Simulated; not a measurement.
# YTe: straining the crystal, a stretch of c alone

One table from this session's results is given with a row withheld; the runs are named, their logs left out.

Method: DFT PBEsol, scalar-relativistic, plane waves, PAW.

2 further runs of the same task are left out: 2 set aside as unsound or not needed.

### Starting point

It takes space group Fm-3m (No. 225, cubic). Conventional cell: a = 6.080 Å, b = 6.080 Å, c = 6.080 Å, α = 90.00°, β = 90.00°, γ = 90.00°. Around Y (site symmetry m-3m) lie 6 Te at 3.04 Å. Te (site symmetry m-3m) is surrounded by 6 Y at 3.04 Å.

Structure file:

```cif
data_structure
_symmetry_space_group_name_H-M 'P 1'
_symmetry_Int_Tables_number 1
_cell_length_a 4.2989
_cell_length_b 4.2989
_cell_length_c 6.0796
_cell_angle_alpha 90.000
_cell_angle_beta 90.000
_cell_angle_gamma 90.000
_cell_volume 112.36
loop_
_atom_site_label
_atom_site_type_symbol
_atom_site_fract_x
_atom_site_fract_y
_atom_site_fract_z
_atom_site_occupancy
Y1 Y 0.00000 0.00000 0.00000 1
Y2 Y 0.50000 0.50000 0.50000 1
Te1 Te 0.50000 0.50000 0.00000 1
Te2 Te 0.00000 0.00000 0.50000 1
```

Set-up of the first run:

input.yaml

```yaml
crystal:
  lattice:
    - [3.039795672, 3.039795672, 0.0]
    - [-3.039795672, 3.039795672, 0.0]
    - [0.0, 0.0, 6.079591344]
  atoms:
    - { symbol: "Y", position: [0.0, 0.0, 0.0] }
    - { symbol: "Y", position: [0.5, 0.5, 0.5] }
    - { symbol: Te, position: [0.5, 0.5, 0.0] }
    - { symbol: Te, position: [0.0, 0.0, 0.5] }
basis:
  ecutwfc: 420
kpoints:
  mp_grid: { grid: [12, 12, 10] }
hamiltonian:
  xc: pbesol
scf:
  occupations: { method: gaussian, width: 0.1 }
output:
  forces: true
  stress: true
  eigenvalues: true
```

Started as:

```bash
$ dft run input.yaml --threads 1 --pin off --max-ram 2560MiB --backend cpu --events-out ev --progress --plain --runs-dir out
```

Among the steps run: Zero strain; The cell strained by -1.5 %; The cell strained by +1.5 %; Strain -3.0 %; Strain +3.0 %; At -4.5 %; At +4.5 %.

One table of the session follows, with a row left open; its other results are not shown here.

Lengths are those of the vectors of the cell that was run; stresses in GPa:

```
strain (%)  ΔE (meV/atom)  c (Å)
      -4.5           38.0  5.806
      -3.0              ?      ?
      -1.5            3.4  5.988
      +0.0            0.0  6.080
      +1.5            3.8  6.171
      +3.0           13.4  6.262
      +4.5           27.5  6.353
```

Q: Estimate the row for strain (%) = -3.0 from the others.

Worked estimate for «ΔE (meV/atom)». A straight line through the neighbours (-4.5, 38.0) and (-1.5, 3.4) gives 38.0 + (3.4 − 38.0) × (-3.0 + 4.5) / (-1.5 + 4.5) = 20.7; a parabola fitted to 3 rows on both sides gives 16.1.

**Answer.** ΔE (meV/atom): 15.5; c (Å): 5.897. In «ΔE (meV/atom)» the line misses by +5.2 and the parabola by +0.6.

ΔE is over the unstrained cell. Stress in GPa, positive in compression, on the Cartesian axes of the input. 

Wall time of the runs: PBEsol single point (7 runs, 4 atoms), 8.5 to 13 s each on one thread of AMD EPYC 9R45 (Zen 5); PBEsol cell relaxation (2 atoms), 15 s on one thread of Arm Neoverse V2. Each time covers all that its run computed. The hosts were shared, so the times are rough. The program was a development build.
